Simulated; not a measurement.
A relaxation computed with an electronic-structure code, from input to last step.

```yaml
crystal:
  lattice:
    - [-1.5989019303, 1.5989019303, 5.6523941709]
    - [1.5989019303, -1.5989019303, 5.6523941709]
    - [1.5989019303, 1.5989019303, -5.6523941709]
  atoms:
    - { symbol: Zr, position: [0.3400464848, 0.3400464848, 0.0] }
    - { symbol: Zr, position: [0.6599535152, 0.6599535152, 0.0] }
    - { symbol: Au, position: [0.0, 0.0, 0.0] }
basis:
  ecutwfc: 420
kpoints:
  mp_grid: { grid: [18, 18, 18] }
hamiltonian:
  xc: pbesol
scf:
  occupations: { method: gaussian, width: 0.1 }
output:
  forces: true
  stress: true
  eigenvalues: true
relax:
  adjacent_minimum: "off"
  f_tol: 0.01
  max_steps: 30
  cell: { stress_tol: 0.1, fix: [volume] }
```

```bash
dft run input.yaml --threads 1 --pin off --max-ram 2560MiB --backend cpu --events-out ev --progress --plain --runs-dir out
```

Theory: DFT PBEsol, scalar-relativistic, plane waves, PAW.

The volume is held at 0.94 times that of the relaxed cell.

Of 6 frames 5 are shown, positions in Å and forces in eV/Å; the SCF threshold varies from step to step. Steps run on the plane waves of an earlier cell, with a Pulay correction in the pressure. The basis is chosen afresh for the last frame, the zero of the energies, and at times for earlier ones too; energy and pressure can step there, also at an unchanged geometry. Where two frames share a geometry here, they differ by under 2 meV/atom and 0.3 GPa. The mark taken_back stands on steps that the optimiser undid.

```xyz
3
Lattice="-1.5989 1.5989 5.6524 1.5989 -1.5989 5.6524 1.5989 1.5989 -5.6524" Properties=species:S:1:pos:R:3:forces:R:3 pbc="T T T" step=1 free_energy_over_end_meV_per_atom=0.09 pressure_GPa=9.30
Zr    0.0000    0.0000    3.8442    0.0000    0.0000   -0.0301
Zr    0.0000    0.0000    7.4606    0.0000    0.0000    0.0301
Au    0.0000    0.0000    0.0000    0.0000    0.0000    0.0000
3
Lattice="-1.5971 1.5971 5.6648 1.5971 -1.5971 5.6648 1.5971 1.5971 -5.6648" Properties=species:S:1:pos:R:3:forces:R:3 pbc="T T T" step=2 free_energy_over_end_meV_per_atom=0.20 pressure_GPa=9.25 taken_back
Zr    0.0000    0.0000    3.8456    0.0000    0.0000    0.0957
Zr    0.0000    0.0000    7.4841    0.0000    0.0000   -0.0957
Au    0.0000    0.0000    0.0000    0.0000    0.0000    0.0000
3
Lattice="-1.5981 1.5981 5.6583 1.5981 -1.5981 5.6583 1.5981 1.5981 -5.6583" Properties=species:S:1:pos:R:3:forces:R:3 pbc="T T T" step=3 free_energy_over_end_meV_per_atom=0.05 pressure_GPa=9.29
Zr    0.0000    0.0000    3.8466    0.0000    0.0000   -0.0011
Zr    0.0000    0.0000    7.4701    0.0000    0.0000    0.0011
Au    0.0000    0.0000    0.0000    0.0000    0.0000    0.0000
3
Lattice="-1.5964 1.5964 5.6698 1.5964 -1.5964 5.6698 1.5964 1.5964 -5.6698" Properties=species:S:1:pos:R:3:forces:R:3 pbc="T T T" step=4 free_energy_over_end_meV_per_atom=0.02 pressure_GPa=9.27
Zr    0.0000    0.0000    3.8536    0.0000    0.0000    0.0121
Zr    0.0000    0.0000    7.4859    0.0000    0.0000   -0.0121
Au    0.0000    0.0000    0.0000    0.0000    0.0000    0.0000
3
Lattice="-1.5946 1.5946 5.6828 1.5946 -1.5946 5.6828 1.5946 1.5946 -5.6828" Properties=species:S:1:pos:R:3:forces:R:3 pbc="T T T" step=6 free_energy_over_end_meV_per_atom=0.00 pressure_GPa=9.26
Zr    0.0000    0.0000    3.8632    0.0000    0.0000   -0.0006
Zr    0.0000    0.0000    7.5025    0.0000    0.0000    0.0006
Au    0.0000    0.0000    0.0000    0.0000    0.0000    0.0000
```

The run took 3.6 min on 1 thread of Arm Neoverse V1 (shared host), peak memory 0.8 GiB.

Spin–orbit coupling is left out, which can shift energies with elements as heavy as these.